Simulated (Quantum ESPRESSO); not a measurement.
Runs of Quantum ESPRESSO 7.5 on CrSBr. It takes space group Pmmn (No. 59, orthorhombic). The conventional cell has a = 3.540 Å, b = 4.755 Å, c = 8.394 Å, α = 90.00°, β = 90.00°, γ = 90.00°. Br (site symmetry mm2) is surrounded by 2 Cr at 2.51 Å. Cr (site symmetry mm2) is surrounded by 4 S at 2.39 to 2.42 Å and 2 Br at 2.51 Å. S (site symmetry mm2) has 4 Cr at 2.39 to 2.42 Å as nearest neighbours. The cell is a database's computed one.

```csv
task,level,potentials or basis,k mesh,cutoff (eV),symmetry,SCF threshold,form of the LDA correlation,mesh quality,gap on the mesh (eV),pressure (GPa),moment (μB),largest force (eV/Å)
band structure,r2SCAN,SG15 PBE 1.2,3 × 2 × 1,952,off,1e-08 Ry,-,coarse,(b),-,6.00,(a)
single point,PBEsol,GBRV 1.5 PBEsol,8 × 6 × 3,612,-,1.2e-09 Ry,-,not flagged,0.24,-2.8,6.00,0.34
band structure,PBEsol,GBRV 1.5 PBEsol,8 × 6 × 3,612,-,1.2e-09 Ry,-,not flagged,0.24,-2.8,6.00,0.34
band structure,LDA,GBRV 1.5 LDA,8 × 6 × 3,612,-,1.2e-09 Ry,PZ81,not flagged,0.12,-5.2,6.00,0.49
```

Alike in all rows: spin collinear, ferromagnetic start; cell as given; smearing fermi-dirac 0.05 eV.

Estimate the missing entries.

(a) 0.21; (b) 0.87.

Caveats: some runs use coarse meshes; only a ferromagnetic start was run, and an antiferromagnetic order may lie lower in energy; some levels on the path didn't converge (some runs); the potentials were made for another functional, which shifts forces and pressure (some runs); an odd mesh through Γ misses points on the zone boundary, where band edges often lie (some runs).

A k mesh can miss the band edges, and the runs leave out spin-orbit coupling on Br.

Wall-clock times with 6 atoms in the input: PBEsol single point, 4.8 min on 2 MPI ranks; LDA band structure, 5 min on 2 MPI ranks; r2SCAN band structure, 7.7 min on 4 MPI ranks; PBEsol band structure, 11 min on 2 MPI ranks. They ran on Intel Xeon 6975P-C (Granite Rapids) or Intel Xeon Platinum 8375C (Ice Lake). This isn't a like-for-like benchmark. The hosts were shared, so the times are rough.
